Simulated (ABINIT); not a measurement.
Write the native input for ABINIT 10.8.3 (patched build) that does the following.

| Quantity | Value |
| --- | --- |
| Task | equation of state |
| Functional | PBE |
| Potentials or basis | JTH PAW PBE v2.0 |
| Cutoff | 517 eV |
| k mesh | 11 × 11 × 5 |
| Occupations | fermi-dirac, width 0.05 eV |
| Spin | no spin polarisation |
| Fine-grid cutoff | 1034.03 eV |

Ta:

```
Ta
1.0
     2.90037    0.00000    0.00000
    -1.45019    2.51180    0.00000
     0.00000    0.00000    5.16627
Ta
2
Direct
  0.33333 0.66667 0.25000
  0.66667 0.33333 0.75000
```

This isn't the form of Ta at room conditions, which is bcc.

One way to write it, as run:

run.abi

```
# Datasets: one volume each
ndtset 7
getwfk -1
scalecart1 3*0.9795861087
scalecart2 3*0.9864848297
scalecart3 3*0.9932883884
scalecart4 3*1.0000000000
scalecart5 3*1.0066227096
scalecart6 3*1.0131594038
scalecart7 3*1.0196128224

# Pseudopotentials
pp_dirpath "./"
pseudos "Ta.GGA_PBE-JTH.xml"

# Structure
acell 3*1.0 Angstrom
rprim
     2.9003720726     0.0000000000     0.0000000000
    -1.4501860363     2.5117958953     0.0000000000
     0.0000000000     0.0000000000     5.1662740000
ntypat 1
znucl 73
natom 2
typat 1 1
xred
     0.3333333333     0.6666666667     0.2500000000
     0.6666666667     0.3333333333     0.7500000000

# Plane-wave basis
ecut 517.016339 eV
pawecutdg 38.0
pawxcdev 0

# k points
kptopt 1
ngkpt 11 11 5
nshiftk 1
shiftk 0.0 0.0 0.0

# Exchange and correlation
ixc 11

# Bands and occupations
nband 17
occopt 3
tsmear 0.05 eV

# SCF cycle
nstep 100
tolvrs 1.0e-9

# Output
iomode 3
prtwf 1
prtden 0
prteig 0
prtebands 0
enunit 1
```

Potentials or basis: JTH PAW PBE v2.0.

Command:

```bash
$ abinit run.abi > log 2>&1
```

Results of the run:

| Quantity | Value |
| --- | --- |
| Equilibrium volume | 18.72 Å³/atom |
| Bulk modulus at fixed shape and positions | 192 GPa |
| Pressure derivative of the bulk modulus | 4.1 (rough: it moves with the points fitted) |

Caveat: pressures at fixed basis lie under the slope of the energies; the cell was scaled at fixed shape and fractional positions, which overstates the stiffness of a crystal with free parameters, most of all of layers and chains.

Run time: 110 s on 1 thread of Intel(R) Xeon(R) Platinum 8488C (Sapphire Rapids), on a shared host, peak memory 0.16 GiB.
